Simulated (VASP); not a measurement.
# GaAs (P6_3mc) in VASP: further runs

The runs below take GaAs through relaxation of cell and atoms, with LDA.

Everything below comes from runs of VASP 6.6.1. Logs are shortened: lines on timing, memory, paths and dates and some standing lists are left out, and cuts for length are marked.

## (1) Starting point

The structure is hexagonal, space group P6_3mc (No. 186). Conventional cell: a = 3.994 Å, b = 3.994 Å, c = 6.586 Å, α = 90.00°, β = 90.00°, γ = 120.00°. Ga (site symmetry 3m) has 4 As at 2.45 to 2.46 Å as nearest neighbours. As (site symmetry 3m) is surrounded by 4 Ga at 2.45 to 2.46 Å.

Measurements of this composition are mostly on another form, of space group No. 216.

## (2) Relaxation of cell and atoms, LDA

INCAR

```
SYSTEM = GaAs
PREC = Accurate
ENCUT = 520
EDIFF = 1E-7
ISMEAR = 0
SIGMA = 0.02
LREAL = .FALSE.
LASPH = .TRUE.
NELM = 60
ALGO = Normal
ISIF = 3
LWAVE = .FALSE.
LCHARG = .FALSE.
GGA = CA
IBRION = 2
NSW = 80
EDIFFG = -0.002
```

KPOINTS

```
regular mesh
0
G
  9 9 6
  0 0 0
```

POSCAR

```
GaAs
1.0
    3.9935904400      0.0000000000      0.0000000000
   -1.9967952200      3.4585507800      0.0000000000
    0.0000000000      0.0000000000      6.5861091900
Ga As
2 2
Direct
    0.3333333300      0.6666666700      0.9999841000
    0.6666666700      0.3333333300      0.4999841000
    0.3333333300      0.6666666700      0.3740159000
    0.6666666700      0.3333333300      0.8740159000
```

Potentials or basis: VASP PAW LDA potentials, release 64 (Ga_d, As).

Command:

```console
> cat potpaw_LDA.64/Ga_d/POTCAR potpaw_LDA.64/As/POTCAR > POTCAR
> mpirun -np 1 vasp_std > vasp.out
```

OUTCAR:

```text
SYSTEM = GaAs
   PREC = Accurate
   ENCUT = 520
   EDIFF = 1E-7
   ISMEAR = 0
   LREAL = .FALSE.
   LASPH = .TRUE.
   NELM = 60
   ISIF = 3
   GGA = CA
   IBRION = 2
   NSW = 80
   EDIFFG = -0.002

 ion  position               nearest neighbor table
   1  0.333  0.667  1.000-   4 2.45   4 2.45   4 2.45   3 2.46
   2  0.667  0.333  0.500-   3 2.45   3 2.45   3 2.45   4 2.46
   3  0.333  0.667  0.374-   2 2.45   2 2.45   2 2.45   1 2.46
   4  0.667  0.333  0.874-   1 2.45   1 2.45   1 2.45   2 2.46

  LATTYP: Found a hexagonal cell.
 ALAT       =     3.9935904400
 C/A-ratio  =     1.6491699109

  Lattice vectors:

 A1 = (   3.9935904400,   0.0000000000,   0.0000000000)
 A2 = (  -1.9967952200,   3.4585507800,   0.0000000000)
 A3 = (   0.0000000000,   0.0000000000,   6.5861091900)

Analysis of symmetry for initial positions (statically):
=====================================================================
 Subroutine PRICEL returns:
 Original cell was already a primitive cell.

 Routine SETGRP: Setting up the symmetry group for a
 hexagonal supercell.

 Subroutine GETGRP returns: Found 12 space group operations
 (whereof  6 operations were pure point group operations)
 out of a pool of 24 trial point group operations.

The static configuration has the point symmetry C_3v.
 The point group associated with its full space group is C_6v.

Analysis of symmetry for dynamics (positions and initial velocities):
=====================================================================
 Subroutine PRICEL returns:
 Original cell was already a primitive cell.

 Routine SETGRP: Setting up the symmetry group for a
 hexagonal supercell.

 Subroutine GETGRP returns: Found 12 space group operations
 (whereof  6 operations were pure point group operations)
 out of a pool of 24 trial point group operations.

The dynamic configuration has the point symmetry C_3v.
 The point group associated with its full space group is C_6v.

 Subroutine INISYM returns: Found 12 space group operations
 (whereof  6 operations are pure point group operations),
 and found     1 'primitive' translations

----------------------------------------------------------------------------------------

                                     Primitive cell

  volume of cell :      90.9676

  direct lattice vectors                    reciprocal lattice vectors
     3.993590440  0.000000000  0.000000000     0.250401240  0.144569223  0.000000000
    -1.996795220  3.458550780  0.000000000     0.000000000  0.289138447  0.000000000
     0.000000000  0.000000000  6.586109190     0.000000000  0.000000000  0.151834713

  length of vectors
     3.993590440  3.993590446  6.586109190     0.289138447  0.289138447  0.151834713

  position of ions in fractional coordinates (direct lattice)
     0.333333330  0.666666670  0.999984100
     0.666666670  0.333333330  0.499984100
     0.333333330  0.666666670  0.374015900
     0.666666670  0.333333330  0.874015900

  ion indices of the primitive-cell ions
   primitive index   ion index
                 1           1
                 2           2
                 3           3
                 4           4

----------------------------------------------------------------------------------------

 KPOINTS: regular mesh

Automatic generation of k-mesh.
 Grid dimensions read from file:
 generate k-points for:    9    9    6

 Generating k-lattice:

  Cartesian coordinates                     Fractional coordinates (reciprocal lattice)
     0.027822360  0.016063247  0.000000000     0.111111111  0.000000000  0.000000000
     0.000000000  0.032126494  0.000000000     0.000000000  0.111111111  0.000000000
     0.000000000  0.000000000  0.025305786     0.000000000  0.000000000  0.166666667

  Length of vectors
     0.032126494  0.032126494  0.025305786

  Shift w.r.t. Gamma in fractional coordinates (k-lattice)
     0.000000000  0.000000000  0.000000000

 Subroutine IBZKPT returns following result:
 ===========================================

 Found     48 irreducible k-points:

 Following reciprocal coordinates:
            Coordinates               Weight
  0.000000  0.000000  0.000000      1.000000
  0.111111  0.000000  0.000000      6.000000
  0.222222  0.000000  0.000000      6.000000
  0.333333 -0.000000  0.000000      6.000000
  0.444444  0.000000  0.000000      6.000000
  0.111111  0.111111  0.000000      6.000000
[... 16 lines left out ...]
  0.333333  0.222222  0.166667     24.000000
  0.333333  0.333333  0.166667      4.000000
 [... further k-points ...]
   k-points           NKPTS =     48   k-points in BZ     NKDIM =     48   number of bands    NBANDS=     22
   number of dos      NEDOS =    301   number of ions     NIONS =      4
   total plane-waves  NPLWV =  45000
   dimension x,y,z NGX =    30 NGY =   30 NGZ =   50
   dimension x,y,z NGXF=    60 NGYF=   60 NGZF=  100
   ions per type =               2   2
   NGX,Y,Z   is equivalent  to a cutoff of  12.49, 12.49, 12.62 a.u.
   NGXF,Y,Z  is equivalent  to a cutoff of  24.98, 24.98, 25.24 a.u.
 SYSTEM =  GaAs
   PREC   = accura    normal or accurate (medium, high low for compatibility)
   ISTART =      0    job   : 0-new  1-cont  2-samecut
   ICHARG =      2    charge: 1-file 2-atom 10-const
   ISPIN  =      1    spin polarized calculation?
   LNONCOLLINEAR =      F non collinear calculations
   LSORBIT =      F    spin-orbit coupling
   LASPH  =      T    aspherical Exc in radial PAW
   ENCUT  =  520.0 eV  38.22 Ry    6.18 a.u.   7.43  7.43 12.25*2*pi/ulx,y,z
   NELM   =     60;   NELMIN=  2; NELMDL= -5     # of ELM steps
   EDIFF  = 0.1E-06   stopping-criterion for ELM
   LREAL  =      F    real-space projection
   EDIFFG = -.2E-02   stopping-criterion for IOM
   NSW    =     80    number of steps for IOM
   IBRION =      2    ionic relax: 0-MD 1-quasi-New 2-CG
   NFREE  =      1    steps in history (QN), initial steepest desc. (CG)
   ISIF   =      3    stress and relaxation
   ISYM   =      2    0-nonsym 1-usesym 2-fastsym
   POTIM  = 0.5000    time-step for ionic-motion
   TEBEG  =    0.0;   TEEND  =   0.0 temperature during run
   PSTRESS=    0.0 pullay stress
   NELECT =      36.0000    total number of electrons
   NUPDOWN=      -1.0000    fix difference up-down
   EMIN   =  10.00;   EMAX   =-10.00  energy-range for DOS
   EFERMI =   0.00;   METHOD = LEGACY
   ISMEAR =     0;   SIGMA  =   0.02  broadening in eV -4-tet -1-fermi 0-gaus
   EFERMI_NEDOS =   21; number of points for ismear=-14 and -15
   IALGO  =     38    algorithm
   IMIX   =      4    mixing-type and parameters
     AMIX     =   0.40;   BMIX     =  1.00
     AMIX_MAG =   1.60;   BMIX_MAG =  1.00
  volume/ion in A,a.u.               =      22.74       153.47
  Fermi-wavevector in a.u.,A,eV,Ry     =   1.201933  2.271323 19.655549  1.444642
  Thomas-Fermi vector in A             =   2.337728
   LORBIT       =      0    0 simple, 1 ext, 2 COOP (PROOUT), +10 PAW based schemes
   GGA     = CA    functional components
   LHFCALC =     F    Hartree Fock is set to
   AEXX    =    0.0000 exact exchange contribution
   IVDW    =     0    specifies the selected vdW correction
   LEPSILON=     F    determine dielectric tensor
   LRPA    =     F    only Hartree local field effects (RPA)
 conjugate gradient relaxation of ions
 non-spin polarized calculation
 Gauss-broadening in eV      SIGMA  =   0.02
  energy-cutoff  :      520.00
  volume of cell :       90.97
 maximum number of plane-waves:      2472
 NGX is ok and might be reduce to    30
   NGX = 15   NGY = 15   NGZ = 25

--------------------------------------- Ionic step        1  -------------------------------------------

 number of electron      35.9999964 magnetization

 Free energy of the ion-electron system (eV)
  ---------------------------------------------------
  ext. energy  EPLUGINS =         0.00000000
  ---------------------------------------------------
  free energy    TOTEN  =       -19.21920448 eV

  energy without entropy =      -19.21920448  energy(sigma->0) =      -19.21920448

 E-fermi :   3.9721     XC(G=0):  -9.8780

 val. band max:        3.8336799802   @ k =   0.0000   0.0000   0.0000
 cond. band min:       4.1212811736   @ k =   0.0000   0.0000   0.0000
 fundamental gap:      0.2876011933
 Fermi energy:         3.9721413311

 k-point     1 :       0.0000    0.0000    0.0000
  band No.  band energies     occupation
      1     -11.2594      2.00000
      2     -11.1854      2.00000
      3     -11.1822      2.00000
      4     -11.1822      2.00000
      5     -11.1702      2.00000
      6     -11.1702      2.00000
[... 589 lines left out ...]
     21       7.6354      0.00000
     22       9.8572      0.00000

 [... further k-points ...]
[... 5 lines left out ...]
  --------------------------------------------------------------------------------------
  -------------------------------------------------------------------------------------
  Total       -1.1772653     -1.1772653     -1.2023830      0.0000000      0.0000000      0.0000000
  in kB      -20.7347274    -20.7347274    -21.1771160      0.0000000      0.0000000      0.0000000
  external PRESSURE =     -20.8821903 kB  Pullay stress =       0.0000000 kB
[... 177 lines left out ...]
--------------------------------------- Ionic step        6  -------------------------------------------

 number of electron      36.0000002 magnetization

 E-fermi :   4.2592     XC(G=0): -10.0089

 val. band max:        4.1235753503   @ k =   0.0000   0.0000   0.0000
 cond. band min:       4.6326072260   @ k =   0.0000   0.0000   0.0000
 fundamental gap:      0.5090318756
 Fermi energy:         4.2591837819

 k-point     1 :       0.0000    0.0000    0.0000
  band No.  band energies     occupation
      1     -11.0402      2.00000
      2     -10.9564      2.00000
      3     -10.9526      2.00000
      4     -10.9526      2.00000
      5     -10.9393      2.00000
      6     -10.9393      2.00000
[... 589 lines left out ...]
     21       8.0370      0.00000
     22      10.2530      0.00000

 [... further k-points ...]
[... 5 lines left out ...]
  --------------------------------------------------------------------------------------
  -------------------------------------------------------------------------------------
  Total       -0.0324825     -0.0324825     -0.0137149      0.0000000      0.0000000      0.0000000
  in kB       -0.5892731     -0.5892731     -0.2488048      0.0000000      0.0000000      0.0000000
  external PRESSURE =      -0.4757836 kB  Pullay stress =       0.0000000 kB
[... 101 lines left out ...]
--------------------------------------- Ionic step        9  -------------------------------------------

 number of electron      36.0000003 magnetization

 Free energy of the ion-electron system (eV)
  ---------------------------------------------------
  ext. energy  EPLUGINS =         0.00000000
  ---------------------------------------------------
  free energy    TOTEN  =       -19.23727727 eV

  energy without entropy =      -19.23727727  energy(sigma->0) =      -19.23727727

 E-fermi :   4.2641     XC(G=0): -10.0106

 val. band max:        4.1275589191   @ k =   0.0000   0.0000   0.0000
 cond. band min:       4.6394409985   @ k =   0.0000   0.0000   0.0000
 fundamental gap:      0.5118820794
 Fermi energy:         4.2641469109

 k-point     1 :       0.0000    0.0000    0.0000
  band No.  band energies     occupation
      1     -11.0373      2.00000
      2     -10.9534      2.00000
      3     -10.9497      2.00000
      4     -10.9497      2.00000
      5     -10.9363      2.00000
      6     -10.9363      2.00000
[... 589 lines left out ...]
     21       8.0418      0.00000
     22      10.2591      0.00000

 [... further k-points ...]
[... 5 lines left out ...]
  --------------------------------------------------------------------------------------
  -------------------------------------------------------------------------------------
  Total       -0.0055388     -0.0055388      0.0061817      0.0000000      0.0000000      0.0000000
  in kB       -0.1005209     -0.1005209      0.1121876      0.0000000      0.0000000      0.0000000
  external PRESSURE =      -0.0296181 kB  Pullay stress =       0.0000000 kB
[... 19 lines left out ...]
  FREE ENERGIE OF THE ION-ELECTRON SYSTEM (eV)
  ---------------------------------------------------
  free  energy   TOTEN  =       -19.2372772682 eV

  energy  without entropy=      -19.2372772682  energy(sigma->0) =      -19.23727727

 reached required accuracy - stopping structural energy minimisation
```

Wall time 7.5 min (1 thread of AMD EPYC 7R43 (Zen 3), shared host); peak memory 0.2 GiB.

Results:

```
Free energy                            : -19.2373 eV
Relaxed volume                         : 22.07 Å³/atom
Relaxed cell                           : a = 3.954 Å, b = 3.954 Å, c = 6.520 Å, α = 90.00°, β = 90.00°, γ = 120.00°
Space group after relaxing (to 0.05 Å) : P6_3mc (No. 186)
Energy gained by relaxing              : 4.5 meV/atom
Ionic steps                            : 9
Pressure after relaxing                : 0.0 GPa
Band gap on the k mesh                 : 0.51 eV, direct
```

The path:
| step | energy change (eV) | largest force (eV/Å) | pressure (GPa) | volume (Å³) |
| --- | --- | --- | --- | --- |
| 1 | 0.0000 | 0.0013 | -2.09 | 90.97 |
| 2 | -0.0145 | 0.0129 | 0.98 | 87.12 |
| 3 | -0.0181 | 0.0082 | 0.01 | 88.27 |
| 4 | -0.0181 | 0.0080 | -0.06 | 88.32 |
| 5 | -0.0181 | 0.0009 | -0.04 | 88.32 |
| 6 | -0.0181 | 0.0003 | -0.05 | 88.32 |
| 7 | -0.0181 | 0.0013 | 0.02 | 88.28 |
| 8 | -0.0181 | 0.0010 | -0.02 | 88.28 |
| 9 | -0.0181 | 0.0011 | 0.00 | 88.28 |

Final structure:
```
Ga As
1.0
     3.95410    0.00000    0.00000
    -1.97705    3.42435    0.00000
     0.00000    0.00000    6.51997
Ga As
2 2
Direct
  0.33333 0.66667 0.00004
  0.66667 0.33333 0.50004
  0.33333 0.66667 0.37396
  0.66667 0.33333 0.87396
```

Caveat: an odd mesh through Γ misses points on the zone boundary, where band edges often lie.

## (3) Relaxation of cell and atoms, LDA

This run uses another cell than the first one, of 22.07 Å³/atom, 0.970 times its volume.

INCAR is that of step 2.

KPOINTS is that of step 2.

POSCAR

```
GaAs                                    
1.0
    3.9540961115      0.0000000000      0.0000000000
   -1.9770480557      3.4243476880     -0.0000000000
    0.0000000000      0.0000000000      6.5199748098
  Ga              As            
     2     2
Direct
     0.3333333300000021    0.6666666699999979    0.0000386160866032
     0.6666666699999979    0.3333333300000021    0.5000386160866032
     0.3333333300000021    0.6666666699999979    0.3739613839133992
     0.6666666699999979    0.3333333300000021    0.8739613839133993
```

Potentials or basis: VASP PAW LDA potentials, release 64 (Ga_d, As).

Command:

```console
> cat potpaw_LDA.64/Ga_d/POTCAR potpaw_LDA.64/As/POTCAR > POTCAR
> mpirun -np 1 vasp_std > vasp.out
```

OUTCAR:

```text
SYSTEM = GaAs
   PREC = Accurate
   ENCUT = 520
   EDIFF = 1E-7
   ISMEAR = 0
   LREAL = .FALSE.
   LASPH = .TRUE.
   NELM = 60
   ISIF = 3
   GGA = CA
   IBRION = 2
   NSW = 80
   EDIFFG = -0.002

 ion  position               nearest neighbor table
   1  0.333  0.667  0.000-   4 2.43   4 2.43   4 2.43   3 2.44
   2  0.667  0.333  0.500-   3 2.43   3 2.43   3 2.43   4 2.44
   3  0.333  0.667  0.374-   2 2.43   2 2.43   2 2.43   1 2.44
   4  0.667  0.333  0.874-   1 2.43   1 2.43   1 2.43   2 2.44

  LATTYP: Found a hexagonal cell.
 ALAT       =     3.9540961115
 C/A-ratio  =     1.6489166237

  Lattice vectors:

[... 261 lines left out ...]
--------------------------------------- Ionic step        3  -------------------------------------------

 number of electron      36.0000023 magnetization

 Free energy of the ion-electron system (eV)
  ---------------------------------------------------
  ext. energy  EPLUGINS =         0.00000000
  ---------------------------------------------------
  free energy    TOTEN  =       -19.23724109 eV

  energy without entropy =      -19.23724109  energy(sigma->0) =      -19.23724109

 E-fermi :   4.2670     XC(G=0): -10.0116

 val. band max:        4.1299959456   @ k =   0.0000   0.0000   0.0000
 cond. band min:       4.6432732639   @ k =   0.0000   0.0000   0.0000
 fundamental gap:      0.5132773183
 Fermi energy:         4.2670182805

 k-point     1 :       0.0000    0.0000    0.0000
  band No.  band energies     occupation
      1     -11.0355      2.00000
      2     -10.9515      2.00000
      3     -10.9478      2.00000
      4     -10.9478      2.00000
      5     -10.9344      2.00000
      6     -10.9344      2.00000
[... 589 lines left out ...]
     21       8.0442      0.00000
     22      10.2628      0.00000

 [... further k-points ...]
[... 5 lines left out ...]
  --------------------------------------------------------------------------------------
  -------------------------------------------------------------------------------------
  Total       -0.0063509     -0.0063509     -0.0007286     -0.0000000      0.0000000      0.0000000
  in kB       -0.1152855     -0.1152855     -0.0132262     -0.0000000      0.0000000      0.0000000
  external PRESSURE =      -0.0812658 kB  Pullay stress =       0.0000000 kB
[... 19 lines left out ...]
  FREE ENERGIE OF THE ION-ELECTRON SYSTEM (eV)
  ---------------------------------------------------
  free  energy   TOTEN  =       -19.2372410923 eV

  energy  without entropy=      -19.2372410923  energy(sigma->0) =      -19.23724109

 reached required accuracy - stopping structural energy minimisation
```

CONTCAR:

```text
GaAs
   1.00000000000000
     3.9536922184217924   -0.0000000000000059    0.0000000000000000
    -1.9768461091609064    3.4239979063318904   -0.0000000000000000
     0.0000000000000000    0.0000000000000000    6.5198347209800787
  Ga              As
     2     2
Direct
     0.3333333300000021    0.6666666699999979    0.0000435332289679
     0.6666666699999979    0.3333333300000021    0.5000435332289679
     0.3333333300000021    0.6666666699999979    0.3739564667710344
     0.6666666699999979    0.3333333300000021    0.8739564667710344

  0.00000000E+00  0.00000000E+00  0.00000000E+00
  0.00000000E+00  0.00000000E+00  0.00000000E+00
  0.00000000E+00  0.00000000E+00  0.00000000E+00
  0.00000000E+00  0.00000000E+00  0.00000000E+00
```

It took 2.8 min on 1 thread of AMD EPYC 7R43 (Zen 3), shared host; peak memory 0.18 GiB.

What came out:

| Item | Value |
| --- | --- |
| Free energy | -19.2372 eV |
| Relaxed volume | 22.07 Å³/atom |
| Relaxed cell | a = 3.954 Å, b = 3.954 Å, c = 6.520 Å, α = 90.00°, β = 90.00°, γ = 120.00° |
| Space group after relaxing (to 0.05 Å) | P6_3mc (No. 186) |
| Energy gained by relaxing | 0.0 meV/atom |
| Ionic steps | 3 |
| Pressure after relaxing | 0.0 GPa |
| Band gap on the k mesh | 0.51 eV, direct |

Final structure:
```yaml
crystal:
  lattice:
    - [3.95369, 0.00000, 0.00000]
    - [-1.97685, 3.42400, 0.00000]
    - [0.00000, 0.00000, 6.51983]
  atoms:
    - { symbol: Ga, position: [0.33333, 0.66667, 0.00004] }
    - { symbol: Ga, position: [0.66667, 0.33333, 0.50004] }
    - { symbol: As, position: [0.33333, 0.66667, 0.37396] }
    - { symbol: As, position: [0.66667, 0.33333, 0.87396] }
```

Caveat: an odd mesh through Γ misses points on the zone boundary, where band edges often lie. LDA gaps usually lie below the measured ones, often by a third to a half.
